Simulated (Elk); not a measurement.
## Al: equation of state with PBEsol

**The experiment to reproduce.**

From “The interpretation of polycrystalline coherent inelastic neutron scattering from aluminium”, 2013, pmc:3831299, for a bulk crystal of Al: bulk modulus 76.9 GPa.

Crystal: Al.

```
Al
1.0
     0.00000    2.02481    2.02481
     2.02481    0.00000    2.02481
     2.02481    2.02481    0.00000
Al
1
Direct
  0.00000 0.00000 0.00000
```

```yaml
Program: Elk 11.2.3 (patched build)
Task: equation of state
Functional: PBEsol
Potentials_or_basis: APW+lo converged
rgkmax: 10
k_mesh: 11 × 11 × 11
Occupations: fermi-dirac, width 0.05 eV
Spin: no spin polarisation
Local_orbitals_added_to_the_species_files: "[\"Al d\"]"
Muffin-tin_radii: Al 2.2 bohr
gmaxvr: 20
lmaxapw: 10
lmaxo: 8
nrmtscf: 1.5
nxlo: 2
lorbcnd: yes
nempty: 8
epspot: 1e-06
epsengy: 1e-05
maxscl: 120
tforce: yes
```

```yaml
Equilibrium_volume: 16.20 Å³/atom
Bulk_modulus: 83 GPa
Pressure_derivative_of_the_bulk_modulus: 4.4
```

Energy against volume, from the lowest point:
```
volume (Å³/atom)  energy (meV/atom)
          15.607               6.04
          15.939               1.09
          16.271               0.00
          16.603               2.36
          16.935               7.82
          17.267              16.04
          17.599              26.73
```

All runs of the series together: 69 s on 2 threads of Arm Neoverse V2 (shared host).

Against the measured bulk modulus of Al, 76.9 GPa (quoted in “The interpretation of polycrystalline coherent inelastic neutron scattering from aluminium”, 2013, pmc:3831299), the calculated 83 GPa is off by +8.0 %. The fit is for a static lattice scaled at fixed shape and fixed fractional positions. The cell as given is a measured one (16.60 Å³/atom); PBEsol puts the equilibrium volume -2.4 % from it, thermal expansion not counted.
